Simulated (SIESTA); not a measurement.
# ScAs under changes of volume

One of the cells (20.391 Å³/atom); the others are scaled copies at fixed shape and fractional positions:

```
As Sc
1.0
     0.00000    2.73200    2.73200
     2.73200    0.00000    2.73200
     2.73200    2.73200    0.00000
As Sc
1 1
Direct
  0.50000 0.50000 0.50000
  0.00000 0.00000 0.00000
```

* Program: SIESTA 5.4.2
* Functional: PBE
* Potentials or basis: PseudoDojo 0.4 standard (PBE files)
* Basis: TZP (energy shift 0.01 Ry)
* Grid cutoff: 800 Ry
* Energy shift: 0.01 Ry
* k mesh: 8 × 8 × 8
* Occupations: fermi-dirac, width 0.05 eV
* Spin: no spin polarisation

```tsv
volume (Å³/atom)	energy over the lowest point (meV/atom)	pressure (GPa)
19.168	?	?
19.576	14.61	4.8
19.983	4.81	2.9
20.391	0.00	0.9
20.799	0.36	-0.7
21.207	4.26	-2.3
21.615	11.87	-3.6
```

Problem. What does the run at 19.168 Å³/atom give?

Solution. Energy over the lowest point 30.09 meV/atom; pressure 7.3 GPa.

Worked out: A Birch-Murnaghan fit of order 3 (a polynomial in V^(-2/3)) to the other rows has its minimum at 20.59 Å³/atom with B0 = V·E''(V) = 86 GPa and B' = 6.4. It gives 30.74 meV/atom at 19.168 Å³/atom, against the run's 30.09, and -dE/dV = 7.7 GPa, against 7.3.

Energies are extrapolated to zero smearing.

Caveats: semicore shells carry a single zeta, which can move pressures by several GPa and volumes by a few percent; the basis of atomic orbitals isn't converged, which shifts pressures, moduli and gaps.

Run times: 7 timed runs behind this (PBE single point; inputs of 2 atoms) took 43 to 51 s of wall time each (median 48 s), on one thread of AMD EPYC 7R43 (Zen 3). Launch command of the longest: `siesta < ScAs.fdf > ScAs.out 2>&1`. The hosts were shared with other jobs, which can slow a run.
